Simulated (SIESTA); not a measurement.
Runs of SIESTA 5.4.2 on Si. Symmetry: P6_3/mmc, No. 194, hexagonal system. Conventional cell: a = 3.831 Å, b = 3.831 Å, c = 6.333 Å, α = 90.00°, β = 90.00°, γ = 120.00°. Around Si (site symmetry 3m) lie 4 Si at 2.35 to 2.37 Å. This isn't the form of Si at room conditions, which is diamond.

```csv
task,level,potentials or basis,gap on the mesh (eV),pressure (GPa),V0 of scaled cells (Å³/atom),B0 (GPa)
band structure,LDA,"PseudoDojo 0.4 standard (LDA files), DZP (energy shift 0.003 Ry)",0.36,-1.0,-,-
equation of state,PBEsol,"PseudoDojo 0.4 standard (PBEsol files), DZP (energy shift 0.003 Ry)",-,-,(b),92
band structure,PBEsol,"PseudoDojo 0.4 standard (PBEsol files), DZP (energy shift 0.003 Ry)",0.33,0.8,-,-
band structure,BLYP,"PseudoDojo 0.4 standard (PBE files), DZP (energy shift 0.003 Ry)",0.69,6.8,-,-
equation of state,LDA,"PseudoDojo 0.4 standard (LDA files), DZP (energy shift 0.003 Ry)",-,-,(a),(c)
```

Alike in all rows: no spin polarisation; cell as given; k mesh 8 × 8 × 4; smearing fermi-dirac 0.05 eV; grid cutoff 500 Ry; energy shift 0.003 Ry.

Problem. Fill in the values left out.

Solution. (a) 19.90; (b) 20.30; (c) 94.

Caveats: the basis of atomic orbitals isn't converged, which shifts pressures, moduli and gaps; the cell was scaled at fixed shape and fractional positions, which overstates the stiffness of a crystal with free parameters, most of all of layers and chains (some runs); the potentials were made for another functional, which shifts forces and pressure (some runs).

A k mesh can miss the band edges.

Not every run made on this cell is shown here.

Wall time of the runs with 4 atoms in the input: BLYP band structure, 34 s; PBEsol band structure, 34 s; LDA band structure, 2.2 min; LDA equation of state, 5.6 min; PBEsol equation of state, 14 min. They ran on one thread of various AMD EPYC, Arm Neoverse and Intel Xeon processors. Each time covers all that its run computed. The hosts were shared with other jobs, which can slow a run.
